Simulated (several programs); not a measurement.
## What each method gives for Tl2O (R-3m)

Tl2O (R-3m) from a database structure, relaxed with r2SCAN+rVV10 in the unnamed code, was computed with several methods. The symmetry is R-3m (No. 166, trigonal); a = 3.503 Å, c = 38.307 Å in the conventional setting, 22.61 Å³ an atom. Around Tl lie 3 O at 2.52 Å; around Tl lie 3 O at 2.53 Å; around O lie 6 Tl at 2.52–2.53 Å. Calculated for a static, non-magnetic cell.

```cif
data_structure
_symmetry_space_group_name_H-M 'P 1'
_symmetry_Int_Tables_number 1
_cell_length_a 3.5028
_cell_length_b 3.5028
_cell_length_c 12.9287
_cell_angle_alpha 97.803
_cell_angle_beta 97.803
_cell_angle_gamma 60.006
_cell_volume 135.69
loop_
_atom_site_label
_atom_site_type_symbol
_atom_site_fract_x
_atom_site_fract_y
_atom_site_fract_z
_atom_site_occupancy
Tl1 Tl 0.87755 0.87755 0.63271 1
Tl2 Tl 0.71020 0.71020 0.13067 1
Tl3 Tl 0.12245 0.12245 0.36729 1
Tl4 Tl 0.28980 0.28980 0.86933 1
O1 O 0.41639 0.41639 0.24919 1
O2 O 0.58361 0.58361 0.75081 1
```

Gaps and times are for a single point on this cell; volume and bulk modulus come from each method's own relaxation or energy curve at fixed shape, which is too stiff where a cell has free coordinates or axes. Times are rough, from shared hosts (Arm Neoverse V2; Intel Xeon 6975P-C), and each method has its own mesh and cell size. A double dagger marks a value from a curve with shape and coordinates held. A star marks a curve whose lowest point is an end point. PM6 (MOPAC), PM7 (MOPAC), GFN1-xTB (tblite), GFN2-xTB (tblite) treat a cluster of cells at its zone centre, which samples few k points: where these miss a band edge, the gap comes out too large for that reason alone. Gaps from k meshes are read at a limited set of points (mesh, symmetry points, PBE's band edges), so each method's own least gap may be somewhat smaller. xTB and the PM methods were fitted mostly to molecules, and can miss a solid's gap by electronvolts. Minimal bases can be far off for gaps. Times of the plane-wave rungs are withheld (a dash), since they come from other jobs, hosts and meshes; the meshes of hybrids and Hartree-Fock don't converge their gaps to the digits shown. Curves at held shape can't give the bulk modulus of a layered or molecular crystal, so none is listed. GLLB-SC's gap includes the derivative discontinuity. d marks a direct gap, i an indirect one (no mark: not told apart), a dash a value that wasn't computed or didn't pass its checks.

```csv
method,kind,gap (eV),own volume (Å³/atom),bulk modulus (GPa),atoms computed,processor time
PBE-D3(BJ),semilocal,–,23.19,–,6,–
r2SCAN+rVV10,semilocal,–,22.61,–,6,–
PBE-D4,semilocal,–,23.12,–,6,–
GFN1-xTB (tblite),tight binding,1.40,–,–,cluster,–
"light PBE (260 eV, its own mesh)",light plane-wave,0.48 i,–,–,6,3 s
GFN2-xTB (tblite),tight binding,1.32,24.81*‡,–,cluster,–
PM6 (MOPAC),semi-empirical,2.22,–,–,cluster,–
LDA,semilocal,0.48 i,–,–,6,–
PBE,semilocal,0.52 i,–,–,6,–
PM7 (MOPAC),semi-empirical,7.77,–,–,cluster,–
PBE/SZV (CP2K),small basis,0.36 i,–,–,6,–
r2SCAN,semilocal,0.82 i,–,–,6,–
PBE+SOC,semilocal,0.43 i,–,–,6,–
PBE/DZVP (CP2K),small basis,0.46 i,24.67*‡,–,6,–
GLLB-SC (GPAW),model potential,1.43,–,–,6,–
PBE0,hybrid,1.54 i,–,–,6,–
HSE06,hybrid,1.00 i,–,–,6,–
r2SCAN0,hybrid,1.83 i,–,–,6,–
```

Against HSE06 (1.00 eV) the nearest gap at the points sampled is that of r2SCAN (-0.18 eV) and the farthest that of PM7 (MOPAC) (+6.77 eV). HSE06 is only a yardstick of convenience, and nearness to it can be luck.

Only the rows marked +SOC include spin-orbit coupling.
